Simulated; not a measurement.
# Mo2N (R-3m): notebook

Aim: see how the results for Mo2N move with the level of theory and the settings. Levels: LDA, r2SCAN. Tasks: band structure, single point, equation of state.

Everything below comes from runs of the program. Logs are shortened: lines on timing, memory, paths and dates and some standing lists are left out, and cuts for length are marked.

## Step 1: The structure

The structure is trigonal, space group R-3m (No. 166). The conventional cell has a = 2.882 Å, b = 2.882 Å, c = 15.006 Å, α = 90.00°, β = 90.00°, γ = 120.00°. Mo (site symmetry 3m) has 3 N at 2.15 Å as nearest neighbours. Around N (site symmetry -3m) lie 6 Mo at 2.15 Å.

The cell comes from a database or a generator and needn't be the stable form of this composition.

## Step 2: Band structure, LDA

The input, input.yaml:

```yaml
crystal:
  lattice:
    - [1.4407811828, 0.8318354037, 5.0020960731]
    - [-1.4407811828, 0.8318354037, 5.0020960731]
    - [0.0, -1.6636708075, 5.0020960731]
  atoms:
    - { symbol: Mo, position: [0.75710852, 0.75710852, 0.75710852] }
    - { symbol: Mo, position: [0.24289148, 0.24289148, 0.24289148] }
    - { symbol: "N", position: [0.0, 0.0, 0.0] }
hamiltonian:
  xc: lda
  pseudopotentials: { kind: paw }
kpoints:
  mp_grid: { grid: [11, 11, 11] }
  band_path:
    path:
      - [[0.0, 0.0, 0.0], [0.5, 0.0, 0.0], [0.5, 0.1851032094, -0.1851032094]]
      - [[0.8148967906, 0.5, 0.1851032094], [0.5, 0.5, 0.5], [0.0, 0.0, 0.0], [0.3425516047, 0.0, -0.3425516047]]
      - [[0.6574483953, 0.3425516047, 0.0], [0.5, 0.5, 0.0], [0.6574483953, 0.6574483953, 0.1851032094], [0.5, 0.5, 0.5]]
      - [[0.5, 0.0, 0.0], [0.8148967906, 0.3425516047, 0.3425516047]]
    npoints: 14
scf:
  occupations: { method: fermi_dirac, width: 0.05 }
  n_extra_bands: 7
output:
  forces: true
  stress: true
  eigenvalues: true
  fatbands: true
```

Potentials or basis: built-in PAW.

Command:

```
dft run input.yaml --threads 2 --pin off --max-ram 5632MiB --backend cpu --events-out ev --progress --plain --runs-dir out
```

The log of the run:

```text
Warning: RAYON_NUM_THREADS=2 ignored (pool sized by the plan → 2); use --threads N
basis.fft_grid_basis auto: the FFT boxes are laid along the combinations [[1, 0, -1], [0, 1, -1], [0, 0, 1]] of the cell's own vectors, 2.882, 2.882 and 5.272 Å long. The dense box has 20×20×36 points. Along the cell's own vectors, as sized, it would have 36×36×36, 3.24 times as many. Of the 12 symmetry operations that the crystal satisfies within crystal.symmetry.tolerance (time reversal apart; of a slab, those that keep its plane) the dense box along the cell's own vectors carries 12, and the one as laid loses 8 of those. basis.fft_grid_basis: typed keeps the cell's own vectors: state it where this run's energies or levels are differenced outside the engine with another run's, or held beside a run that keeps those vectors.
scf.n_extra_bands = 7 over 17 filled bands (N_el = 33.0): the run solves 24 bands
Engine: dft, x86_64-unknown-linux-gnu
Pseudopotentials: kind: paw
Pseudopotential: Mo, paw, valence charge 14, recommended cutoff 420 eV (normal), Mo.paw
Pseudopotential: N, paw, valence charge 5, recommended cutoff 420 eV (normal), N.paw
Functional definition: SPW92
  exchange = slater_x
  correlation = pw_c
Crystal: 3 atoms, lattice volume = 35.970 Å³
Basis set: ecut = 420 eV, 695 PW (Γ), FFT grids on a1−a3, a2−a3, a3
Bands: 24, of which v1, the nominal top of the filled ones, is band 17 counted from 1 (16 counted from 0)
Symmetry: 12 space group operations
Space group: R-3m (ITA 166), of the structure as read, at distance tolerance 3.3e-5 Å
k-points: 146 of 1331
Non-local potential: Mo, projectors of the file, l = 0: 3, l = 1: 2, l = 2: 2, l = 3: 1
Non-local potential: N, projectors of the file, l = 0: 2, l = 1: 2, l = 2: 1
PAW form: soft (Blöchl's): semilocal exchange-correlation on the pseudo side does not see the compensation charge
PAW frozen core: Mo, regenerated for the run's functional, and the local potential with it (the file was generated under x = pbe(κ = 0.804, μ = 0.2195149727645171), c = pbe(β = 0.06672455060314922))
PAW frozen core: N, regenerated for the run's functional, and the local potential with it (the file was generated under x = pbe(κ = 0.804, μ = 0.2195149727645171), c = pbe(β = 0.06672455060314922))
PAW one-centre angular grid: Mo, 590 points (default); XC on 64 Gauss nodes
PAW one-centre angular grid: N, 110 points (default); XC on 64 Gauss nodes
Initial density: superposition of atomic densities (neutral atoms: chi_scale 0, normalization atom), corrected by the library's trained network
Initial wavefunctions: pseudopotential atomic-orbital guess
Functional: x = slater, c = lda
SCF iter   1: F=—  HF=-10060.806825 eV  |F-HF|=—  |Δ(HF+E_count)|=         —  Δρ=2.12e-2  dr2=1.80e-1  ethr=1.77e-3  ⟨swp⟩=5.7  Hψ=16194  notcnv=0
preconditioner: auto → Kerker (q_TF=auto, 2.689 Å⁻¹)  [metal: Δε(μ)=0.021 eV  Ē_g=8.958 eV  σ=0.050 eV  W_gap=0.11  n_scr=16 (ndim 8)  ℏωp=25.5 eV  f_vac=0.000  D(μ)=1.57/eV (n_scr^D=16)]
SCF iter   2: F=—  HF=-10060.784648 eV  |F-HF|=—  |Δ(HF+E_count)|=   2.22e-2  Δρ=1.11e-2  dr2=5.79e-2  ethr=5.45e-4  ⟨swp⟩=1.8  Hψ=4900  notcnv=0  defer=95
SCF iter   3: F=—  HF=-10060.774551 eV  |F-HF|=—  |Δ(HF+E_count)|=   1.01e-2  Δρ=1.49e-3  dr2=1.63e-3  ethr=1.75e-4  ⟨swp⟩=2.0  Hψ=5070  notcnv=0  defer=143
SCF iter   4: F=—  HF=-10060.774094 eV  |F-HF|=—  |Δ(HF+E_count)|=   4.57e-4  Δρ=2.61e-4  dr2=4.38e-5  ethr=4.93e-6  ⟨swp⟩=2.1  Hψ=4325  notcnv=0  defer=143
SCF iter   5: F=—  HF=-10060.774084 eV  |F-HF|=—  |Δ(HF+E_count)|=   1.06e-5  Δρ=6.26e-5  dr2=2.88e-6  ethr=1.33e-7  ⟨swp⟩=2.0  Hψ=4062  notcnv=0  defer=143
SCF iter   6: F=-10060.774083 eV  HF=-10060.774083 eV  |F-HF|=5.09e-8  |Δ(HF+E_count)|=   7.52e-7  Δρ=1.41e-5  dr2=9.34e-8  ethr=3.03e-10  ⟨swp⟩=6.9  Hψ=15996  notcnv=0
SCF 1 converged in 6 iterations: F = -10060.774083 eV  dr2 = 9.34e-8
NSCF: frozen V_eff on 130 k-points
SCF converged after 6 iterations
Free energy (F): -10060.774083 eV
Harris-Foulkes:  -10060.774083 eV  (|F-HF|=5.09e-8)
Internal energy: -10060.760478 eV  (E = F + TS)
E sigma→0 (E₀):  -10060.767280 eV
Entropy (-TS):   -0.013605 eV (-4.535 meV/atom)
Fermi energy:    20.449356 eV
--- Per-component energies (eV) ---
  E_band       = -84.401921
  E_kinetic    = 1014.041505
  E_local      = -1685.502708  (includes V_loc(G=0)·N_el)
  E_nonlocal   = 341.357541
  E_hartree    = 546.801379
  E_xc         = -424.756423
  E_vxc        = -533.912369  (∫ρ·V_xc dr)
  E_paw        = -6296.279079  (= ΣΔE_a)
  E_vpaw       = -313.988377  (= ΣTr[D̂ρ^β])
  E_aug_tail   = 0.000130  (compensation charges beyond the density's cutoff)
  E_ewald      = -3557.448498
  E_core_change = 1.025676  (= ΣΔE_core)
  E_smearing   = -0.013605  (= −TS)
  E_closure    = 0.000000  (closes the sum)
  Σ components = -10060.774083   (vs F -10060.774083, Δ=0.00e0)
--- Forces (eV/Å), atoms counted from 1 ---
  atom   1  Mo    -0.00000000     0.00000000    -0.37472480
  atom   2  Mo     0.00000000    -0.00000000     0.37472480
  atom   3  N     -0.00000000     0.00000000     0.00000000
  max |Σ_I F_I| component: 1.11e-16 eV/Å
--- Stress (GPa, compression-positive) ---
      -10.858396       0.000000      -0.000000
        0.000000     -10.858396       0.000000
       -0.000000       0.000000     -15.576319
  P = ⅓ Tr σ = -12.4310 GPa (-124.310 kbar)
--- Band table (eV; the first three rows and the last of 146) ---
  k-point 0: bands = ["-40.8813", "-40.7385", "-15.5238", "-14.5613", "-14.5457", "-14.5457", "-14.4404", "-14.4404", "3.8314", "12.7211", "15.3772", "15.3772", "16.4299", "18.6783", "18.9857", "18.9857", "20.0027", "20.9117", "20.9117", "21.3952", "21.3952", "24.0805", "24.0805", "27.2202"]
  k-point 1: bands = ["-40.8687", "-40.7314", "-15.4920", "-14.6438", "-14.5622", "-14.5424", "-14.5195", "-14.4576", "3.9198", "12.8949", "14.9029", "15.4026", "16.7641", "18.6948", "18.8355", "19.1657", "19.3781", "20.8128", "20.9422", "21.5565", "21.9253", "23.9061", "24.2088", "28.0062"]
  k-point 2: bands = ["-40.8340", "-40.7128", "-15.4024", "-14.8347", "-14.7293", "-14.6062", "-14.5634", "-14.5036", "4.1437", "13.2923", "14.1728", "15.4297", "17.0287", "18.1597", "18.6956", "18.9315", "19.6063", "20.9348", "20.9509", "21.7234", "23.0038", "23.8496", "24.5911", "29.5754"]
  k-point 145: bands = ["-40.8378", "-40.7629", "-15.1768", "-14.9404", "-14.5869", "-14.5527", "-14.5178", "-14.4674", "4.0895", "12.6113", "15.2799", "15.5763", "16.5131", "17.9375", "18.5804", "19.2319", "19.8428", "20.0469", "21.1579", "21.7652", "22.3719", "24.1422", "24.4012", "25.6589"]
```

It took 19 s on 2 threads of Intel Xeon at 2.50GHz (Skylake/Cascade Lake), shared host; peak memory 0.39 GiB.

What came out:

```yaml
Free_energy: -10060.7741 eV
Pressure: -12.4 GPa
Largest_force: 0.375 eV/Å
Band_gap_on_the_k_mesh: none (metal or under the smearing width)
```

Forces on the atoms (eV/Å):
```
Mo   0.000  0.000 -0.375
Mo   0.000  0.000  0.375
N    0.000  0.000  0.000
```

Levels at the corners of the path, in eV from the Fermi level:
```
point  band 14  band 15  band 16  band 17  band 18  band 19
    Γ    -1.77    -1.46    -1.46    -0.45     0.46     0.46
    L    -3.01    -1.27    -1.04    -0.42     2.71     2.91
   B1    -2.66    -2.13    -0.45     0.43     2.12     2.12
    B    -2.66    -2.13    -0.45     0.43     2.12     2.12
    Z    -1.99    -1.46    -1.46    -0.39    -0.39     0.30
    Γ    -1.77    -1.46    -1.46    -0.45     0.46     0.46
    X    -2.51    -2.23    -0.51     0.45     2.08     2.11
    Q    -2.51    -2.23    -0.51     0.45     2.08     2.11
    F    -2.71    -0.89     0.19     1.59     2.09     2.93
   P1    -2.63    -1.22    -0.11     0.82     2.50     3.04
    Z    -1.99    -1.46    -1.46    -0.39    -0.39     0.30
    L    -3.01    -1.27    -1.04    -0.42     2.71     2.91
    P    -2.63    -1.22    -0.11     0.82     2.50     3.04
```

Caveat: the pressure holds a Pulay correction of +0.3 GPa for the finite cutoff; the PAW data sets come from PBE, with cores solved anew for the run's functional, which leaves a small shift of forces and pressure.

## Step 3: Single point, LDA, 11.27 Å³/atom (volume scaled by 0.94)

The input, input.yaml:

```yaml
crystal:
  lattice:
    - [1.4113692324, 0.8148544062, 4.8999838277]
    - [-1.4113692324, 0.8148544062, 4.8999838277]
    - [0.0, -1.6297088125, 4.8999838277]
  atoms:
    - { symbol: Mo, position: [0.75710852, 0.75710852, 0.75710852] }
    - { symbol: Mo, position: [0.24289148, 0.24289148, 0.24289148] }
    - { symbol: "N", position: [0.0, 0.0, 0.0] }
hamiltonian:
  xc: lda
  pseudopotentials: { kind: paw }
kpoints:
  mp_grid: { grid: [11, 11, 11] }
scf:
  occupations: { method: fermi_dirac, width: 0.05 }
output:
  forces: true
  stress: true
  eigenvalues: true
```

Potentials or basis: built-in PAW.

Command:

```
dft run input.yaml --threads 2 --pin off --max-ram 5632MiB --backend cpu --events-out ev --progress --plain --runs-dir out
```

Run time: 11 s. Hardware: 2 threads of Intel Xeon at 2.50GHz (Skylake/Cascade Lake), shared host; peak memory 0.38 GiB.

It converged, with:

* Free energy: -10060.8061 eV
* Pressure: 8.9 GPa
* Largest force: 0.050 eV/Å
* Band gap on the k mesh: none (metal or under the smearing width)

Caveat: the pressure holds a Pulay correction of +0.3 GPa for the finite cutoff; the PAW data sets come from PBE, with cores solved anew for the run's functional, which leaves a small shift of forces and pressure.

[end of part 1 of 2]
